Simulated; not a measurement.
Crystal: LuSi2Rh2.

```xyz
5
Lattice="-2.0025 2.0025 4.9150 2.0025 -2.0025 4.9150 2.0025 2.0025 -4.9150" Properties=species:S:1:pos:R:3 pbc="T T T"
Lu    0.0000    0.0000    0.0000
Rh    2.0025    0.0000    2.4575
Rh    0.0000    2.0025    2.4575
Si    0.0000    0.0000    6.2715
Si    0.0000    0.0000    3.5585
```

Base run:

- Program: an electronic-structure code
- Functional: BLYP
- Potentials or basis: built-in PAW
- Cutoff: 420 eV
- Density cutoff: 1680 eV
- k mesh: 9 × 9 × 9
- Occupations: fermi-dirac, width 0.05 eV
- Spin: no spin polarisation

Its results: band gap on the k mesh none (metal or under the smearing width); pressure 18.8 GPa; largest force 3.530 eV/Å.

Problem. The run is repeated on the same cell with these changes: functional from BLYP to LDA. What comes out?

Solution. Band gap on the k mesh none (metal or under the smearing width); pressure 2.1 GPa; largest force 2.948 eV/Å.

LDA binds more tightly than BLYP, so the same cell stands under less pressure.

Caveats: the PAW data sets come from PBE, with cores solved anew for the run's functional, which leaves a small shift of forces and pressure; the potentials were made for another functional, which shifts forces and pressure (some runs); so large a pressure means that the cell lies far from this level's equilibrium, or that cutoff or potentials fall short (some runs); forces of over 1 eV/Å show positions far from the minimum, so gaps and moduli don't describe the material at rest (some runs).

Not every run made on this cell is shown here.

Wall times with 5 atoms in the input: LDA band structure, 6.3 s on 2 threads of AMD EPYC 9R45 (Zen 5); BLYP band structure, 9.5 s on 2 threads of Intel Xeon 6975P-C (Granite Rapids). Launch command: `dft run input.yaml --threads 2 --pin off --max-ram 5632MiB --backend cpu --events-out ev --progress --plain --runs-dir out`. The times give a sense of scale, and aren't a controlled comparison. The hosts were shared with other jobs. The program was a development build.
